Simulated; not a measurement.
# GaGeTe (R-3m): notebook

One crystal, GaGeTe, is run at these levels: PBE; tasks: single point.

All numbers are computed with an electronic-structure code; they aren't measurements. Logs are shortened: lines on timing, memory, paths and dates and some standing lists are left out, and cuts for length are marked.

**1. The crystal as given**

Symmetry: R-3m, No. 166, trigonal system. The conventional cell has a = 4.072 Å, b = 4.072 Å, c = 36.015 Å, α = 90.00°, β = 90.00°, γ = 120.00°. Around Te (site symmetry 3m) lie 3 Ga at 2.67 Å. Around Ge (site symmetry 3m) lie 1 Ga at 2.44 Å and 3 Ge at 2.48 Å. Ga (site symmetry 3m) has 1 Ge at 2.44 Å and 3 Te at 2.67 Å as nearest neighbours.

The cell is a database's computed one.

**2. Single point, PBE**

Contents of input.yaml:

```yaml
crystal:
  lattice:
    - [2.0360825463, 1.1755328062, 12.0049082522]
    - [-2.0360825463, 1.1755328062, 12.0049082522]
    - [0.0, -2.3510656124, 12.0049082522]
  atoms:
    - { symbol: Te, position: [0.88636525, 0.88636525, 0.88636525] }
    - { symbol: Te, position: [0.11363475, 0.11363475, 0.11363475] }
    - { symbol: Ge, position: [0.67776313, 0.67776313, 0.67776313] }
    - { symbol: Ge, position: [0.32223687, 0.32223687, 0.32223687] }
    - { symbol: Ga, position: [0.74540703, 0.74540703, 0.74540703] }
    - { symbol: Ga, position: [0.25459297, 0.25459297, 0.25459297] }
hamiltonian:
  xc: pbe
  pseudopotentials: { kind: paw }
kpoints:
  mp_grid: { grid: [8, 8, 8] }
scf:
  occupations: { method: gaussian, width: 0.013 }
output:
  forces: true
  stress: true
  eigenvalues: true
  write_density: true
  write_potential: true
  elf: true
  volumetric_format: npy
```

Potentials or basis: built-in PAW.

Run with:

```console
$ dft run input.yaml --threads 2 --pin off --max-ram 5632MiB --backend cpu --events-out ev --progress --plain --runs-dir out
```

Log:

```text
Warning: RAYON_NUM_THREADS=2 ignored (pool sized by the plan → 2); use --threads N
basis.fft_grid_basis auto: the FFT boxes are laid along the combinations [[1, -1, 0], [0, 1, 0], [0, -1, 1]] of the cell's own vectors, 4.072, 12.233 and 4.072 Å long. The dense box has 30×90×30 points. Along the cell's own vectors, as sized, it would have 90×90×90, 9.00 times as many. Of the 12 symmetry operations that the crystal satisfies within crystal.symmetry.tolerance (time reversal apart; of a slab, those that keep its plane) the dense box along the cell's own vectors carries 12, and the one as laid loses 8 of those. basis.fft_grid_basis: typed keeps the cell's own vectors: state it where this run's energies or levels are differenced outside the engine with another run's, or held beside a run that keeps those vectors. Those combinations have planes normal to reciprocal vector 3, as the cell's own vectors have. Each planar average written beside output.write_density, output.write_potential has a row for each plane of the box: 30. The volumetric files lie along those combinations, not along the cell's own vectors: a cube or XSF file states them, and fields.json those of NumPy files.
Engine: dft, aarch64-unknown-linux-gnu
Pseudopotentials: kind: paw
Pseudopotential: Te, paw, valence charge 16, recommended cutoff 420 eV (normal), Te.paw
Pseudopotential: Ge, paw, valence charge 14, recommended cutoff 420 eV (normal), Ge.paw
Pseudopotential: Ga, paw, valence charge 13, recommended cutoff 420 eV (normal), Ga.paw
Functional definition: PBE
  parameter kappa = 0.804
  parameter beta = 0.06672455060314922
  exchange = pbe_x(kappa = kappa, mu = beta*pi^2/3)
  correlation = pbe_c(beta = beta)
Crystal: 6 atoms, lattice volume = 172.401 Å³
Basis set: ecut = 420 eV, 3383 PW (Γ), FFT grids on a1−a2, a2, −a2+a3, exchange–correlation on 60×180×60 points (8 copies of the dense FFT grid, shifted against one another)
Bands: 52, of which v1, the nominal top of the filled ones, is band 43 counted from 1 (42 counted from 0)
Symmetry: 12 space group operations
Space group: R-3m (ITA 166), of the structure as read, at distance tolerance 5.6e-5 Å
k-points: 65 of 512
Non-local potential: Te, projectors of the file, l = 0: 2, l = 1: 2, l = 2: 2, l = 3: 2
Non-local potential: Ge, projectors of the file, l = 0: 2, l = 1: 2, l = 2: 3, l = 3: 1
Non-local potential: Ga, projectors of the file, l = 0: 2, l = 1: 2, l = 2: 3, l = 3: 1
PAW form: soft (Blöchl's): semilocal exchange-correlation on the pseudo side does not see the compensation charge
PAW one-centre angular grid: Te, 590 points (default); XC on 64 Gauss nodes
PAW one-centre angular grid: Ge, 590 points (default); XC on 64 Gauss nodes
PAW one-centre angular grid: Ga, 590 points (default); XC on 64 Gauss nodes
Initial density: superposition of atomic densities (neutral atoms: chi_scale 0, normalization atom), corrected by the library's trained network
Initial wavefunctions: pseudopotential atomic-orbital guess
Functional: x = pbe(κ = 0.804, μ = 0.2195149727645171), c = pbe(β = 0.06672455060314922)
SCF iter   1: F=—  HF=-30117.367988 eV  |F-HF|=—  |Δ(HF+E_count)|=         —  Δρ=1.88e-3  dr2=1.18e-2  ethr=1.77e-3  ⟨swp⟩=6.9  Hψ=12865  notcnv=0
preconditioner: auto → Resta (q_TF=auto, 2.430 Å⁻¹)  ε∞=3.2  [insulator: Δε(μ)=0.320 eV  Ē_g=12.958 eV  σ=0.013 eV  W_gap=1.00  n_scr=44 (ndim 8)  ℏωp=19.2 eV  f_vac=0.118  D(μ)=0.00/eV (n_scr^D=0)  ε∞_Penn≈3.2]
SCF iter   2: F=—  HF=-30117.362564 eV  |F-HF|=—  |Δ(HF+E_count)|=   5.42e-3  Δρ=1.07e-3  dr2=2.74e-3  ethr=1.37e-5  ⟨swp⟩=2.9  Hψ=6022  notcnv=0  defer=205
SCF iter   3: F=—  HF=-30117.362331 eV  |F-HF|=—  |Δ(HF+E_count)|=   2.33e-4  Δρ=4.59e-4  dr2=5.32e-4  ethr=3.19e-6  ⟨swp⟩=2.0  Hψ=5050  notcnv=0  defer=205
SCF iter   4: F=—  HF=-30117.362356 eV  |F-HF|=—  |Δ(HF+E_count)|=   2.43e-5  Δρ=1.27e-4  dr2=4.39e-5  ethr=6.19e-7  ⟨swp⟩=2.0  Hψ=4913  notcnv=0  defer=205
SCF iter   5: F=—  HF=-30117.362373 eV  |F-HF|=—  |Δ(HF+E_count)|=   1.76e-5  Δρ=6.68e-5  dr2=1.28e-5  ethr=5.10e-8  ⟨swp⟩=2.0  Hψ=4670  notcnv=0  defer=205
SCF iter   6: F=—  HF=-30117.362385 eV  |F-HF|=—  |Δ(HF+E_count)|=   1.15e-5  Δρ=3.23e-5  dr2=2.22e-6  ethr=1.49e-8  ⟨swp⟩=2.0  Hψ=4670  notcnv=0  defer=205
SCF iter   7: F=—  HF=-30117.362386 eV  |F-HF|=—  |Δ(HF+E_count)|=   8.21e-7  Δρ=9.78e-6  dr2=2.57e-7  ethr=2.58e-9  ⟨swp⟩=2.0  Hψ=4670  notcnv=0  defer=205
SCF iter   8: F=-30117.362386 eV  HF=-30117.362386 eV  |F-HF|=5.33e-9  |Δ(HF+E_count)|=   4.46e-7  Δρ=3.36e-6  dr2=2.02e-8  ethr=1.16e-10  ⟨swp⟩=14.8  Hψ=25545  notcnv=0
SCF 1 converged in 8 iterations: F = -30117.362386 eV  dr2 = 2.02e-8
SCF converged after 8 iterations
Free energy (F): -30117.362386 eV
Harris-Foulkes:  -30117.362386 eV  (|F-HF|=5.33e-9)
Internal energy: -30117.362386 eV  (E = F + TS)
E sigma→0 (E₀):  -30117.362386 eV
Fermi energy:    7.442329 eV
--- Per-component energies (eV) ---
  E_band       = -1043.977190
  E_kinetic    = 814.110966
  E_local      = -13404.465501  (includes V_loc(G=0)·N_el)
  E_nonlocal   = 1064.825797
  E_hartree    = 6570.035497
  E_xc         = -537.199259
  E_vxc        = -452.342029  (∫ρ·V_xc dr)
  E_paw        = -17340.866967  (= ΣΔE_a)
  E_vpaw       = -2206.183186  (= ΣTr[D̂ρ^β])
  E_aug_tail   = 0.000031  (compensation charges beyond the density's cutoff)
  E_ewald      = -7283.802950
  E_smearing   = -0.000000  (= −TS)
  E_closure    = 0.000000  (closes the sum)
  Σ components = -30117.362386   (vs F -30117.362386, Δ=0.00e0)
--- Forces (eV/Å), atoms counted from 1 ---
  atom   1  Te     0.00000000    -0.00000000    -0.21514033
  atom   2  Te     0.00000000     0.00000000     0.21514033
  atom   3  Ge     0.00000000     0.00000000    -0.03809204
  atom   4  Ge     0.00000000    -0.00000000     0.03809204
  atom   5  Ga     0.00000000    -0.00000000    -0.01619489
  atom   6  Ga     0.00000000     0.00000000     0.01619489
  max |Σ_I F_I| component: 2.08e-17 eV/Å
--- Stress (GPa, compression-positive) ---
        1.764086       0.000000       0.000000
        0.000000       1.764086      -0.000000
        0.000000      -0.000000       1.871496
  P = ⅓ Tr σ = 1.7999 GPa (17.999 kbar)
--- Band table (eV; the first three rows and the last of 65) ---
  k-point 0: bands = ["-29.6768", "-29.6768", "-29.6768", "-29.6768", "-29.6166", "-29.6166", "-29.6163", "-29.6163", "-29.5964", "-29.5962", "-17.3079", "-17.3079", "-17.2452", "-17.2452", "-17.1987", "-17.1720", "-17.0909", "-17.0909", "-17.0659", "-17.0659", "-7.9114", "-7.9114", "-7.9113", "-7.9113", "-7.9000", "-7.8909", "-7.8503", "-7.8503", "-7.8500", "-7.8500", "-5.3237", "-5.1356", "-4.1019", "0.4995", "1.9405", "4.6412", "6.0495", "6.0495", "6.2023", "6.2023", "6.3018", "6.6825", "6.6825", "7.7757", "8.5683", "8.9118", "9.9954", "9.9954", "10.9546", "10.9546", "11.3378", "11.3378"]
  k-point 1: bands = ["-29.6768", "-29.6768", "-29.6763", "-29.6763", "-29.6167", "-29.6166", "-29.6165", "-29.6164", "-29.5961", "-29.5959", "-17.3128", "-17.3101", "-17.2404", "-17.2362", "-17.2020", "-17.1684", "-17.1007", "-17.0987", "-17.0612", "-17.0586", "-7.9233", "-7.9225", "-7.9084", "-7.9083", "-7.8937", "-7.8859", "-7.8533", "-7.8531", "-7.8507", "-7.8504", "-5.1724", "-4.9916", "-3.9461", "0.5006", "1.9906", "4.1367", "4.8855", "5.0351", "5.7550", "5.8633", "5.9169", "6.4442", "6.5788", "8.7480", "9.1194", "9.5445", "9.8016", "10.3608", "10.9241", "11.2378", "11.2856", "11.9435"]
  k-point 2: bands = ["-29.6768", "-29.6767", "-29.6750", "-29.6750", "-29.6171", "-29.6169", "-29.6167", "-29.6164", "-29.5955", "-29.5953", "-17.3209", "-17.3106", "-17.2375", "-17.2179", "-17.2113", "-17.1550", "-17.1170", "-17.1072", "-17.0596", "-17.0488", "-7.9452", "-7.9445", "-7.9013", "-7.9012", "-7.8855", "-7.8790", "-7.8591", "-7.8588", "-7.8513", "-7.8510", "-4.7514", "-4.5957", "-3.4974", "0.3178", "1.8169", "2.6726", "3.7497", "3.8777", "5.2147", "5.3737", "5.4654", "5.9659", "6.4032", "8.4231", "8.8494", "9.3168", "9.9464", "10.8473", "11.4389", "11.9734", "11.9831", "12.6601"]
  k-point 64: bands = ["-29.6768", "-29.6768", "-29.6768", "-29.6768", "-29.6165", "-29.6165", "-29.6163", "-29.6163", "-29.5964", "-29.5962", "-17.3079", "-17.3079", "-17.2452", "-17.2452", "-17.1987", "-17.1720", "-17.0909", "-17.0909", "-17.0659", "-17.0659", "-7.9114", "-7.9114", "-7.9113", "-7.9113", "-7.9000", "-7.8908", "-7.8503", "-7.8503", "-7.8500", "-7.8500", "-5.2490", "-5.2266", "-4.0769", "0.3458", "2.4151", "3.8913", "6.1067", "6.1067", "6.1298", "6.1298", "6.6997", "6.6997", "7.3041", "7.5805", "8.1559", "8.9007", "10.0075", "10.0075", "10.8916", "10.8916", "11.3775", "11.3775"]
```

It took 25 s on 2 threads of Arm Neoverse V1, shared host; peak memory 0.72 GiB.

What came out:

```yaml
Free_energy: -30117.3624 eV
Pressure: 1.8 GPa
Largest_force: 0.215 eV/Å
Band_gap_on_the_k_mesh: 0.28 eV, direct
```

Forces on the atoms (eV/Å):
```
Te   0.000  0.000 -0.215
Te   0.000  0.000  0.215
Ge   0.000  0.000 -0.038
Ge   0.000  0.000  0.038
Ga   0.000  0.000 -0.016
Ga   0.000  0.000  0.016
```

Levels at points of the mesh, in eV from the valence-band top:
```
              k point  band 40  band 41  band 42  band 43  band 44  band 45  band 46  band 47
   (0.00, 0.00, 0.00)    -1.10    -1.00    -0.62    -0.62     0.47     1.26     1.61     2.69
  (0.00, 0.00, -0.50)    -2.66    -2.51    -1.87    -1.73     0.97     1.17     1.31     1.93
 (0.00, -0.50, -0.50)    -2.53    -2.40    -1.92    -1.51     0.58     1.20     1.29     1.72
(-0.50, -0.50, -0.50)    -1.17    -0.60    -0.60     0.00     0.28     0.85     1.60     2.70
```

Caveat: spin-orbit coupling is left out, which moves the levels of the heavy elements. A k mesh can miss the band edges.

**3. Single point, PBE**

input.yaml: that of step 2 with these lines changed.

```diff
@@ -18,3 +18,3 @@
 scf:
-  occupations: { method: gaussian, width: 0.013 }
+  occupations: { method: gaussian, width: 0.014 }
 output:
```

Potentials or basis: built-in PAW.

Run with:

```console
$ dft run input.yaml --threads 2 --pin off --max-ram 5632MiB --backend cpu --events-out ev --progress --plain --runs-dir out
```

It took 25 s on 2 threads of Arm Neoverse V1, shared host; peak memory 0.72 GiB.

The run converged. Its results:

| Quantity | Value |
| --- | --- |
| Free energy | -30117.3624 eV |
| Pressure | 1.8 GPa |
| Largest force | 0.215 eV/Å |
| Band gap on the k mesh | 0.28 eV, direct |

Forces in eV/Å, atoms in the order of the input:
```
Te   0.000  0.000 -0.215
Te   0.000  0.000  0.215
Ge   0.000  0.000 -0.038
Ge   0.000  0.000  0.038
Ga   0.000  0.000 -0.016
Ga   0.000  0.000  0.016
```

Stress tensor (GPa, compression positive):
```
1.76 0.00 0.00
0.00 1.76 0.00
0.00 0.00 1.87
```

Levels at points of the mesh, in eV from the valence-band top:
```csv
k point,band 40,band 41,band 42,band 43,band 44,band 45,band 46,band 47
"(0.00, 0.00, 0.00)",-1.10,-1.00,-0.62,-0.62,0.47,1.26,1.61,2.69
"(0.00, 0.00, -0.50)",-2.66,-2.51,-1.87,-1.73,0.97,1.17,1.31,1.93
"(0.00, -0.50, -0.50)",-2.53,-2.40,-1.92,-1.51,0.58,1.20,1.29,1.72
"(-0.50, -0.50, -0.50)",-1.17,-0.60,-0.60,0.00,0.28,0.85,1.60,2.70
```

Caveat: spin-orbit coupling is left out, which moves the levels of the heavy elements. A k mesh can miss the band edges.
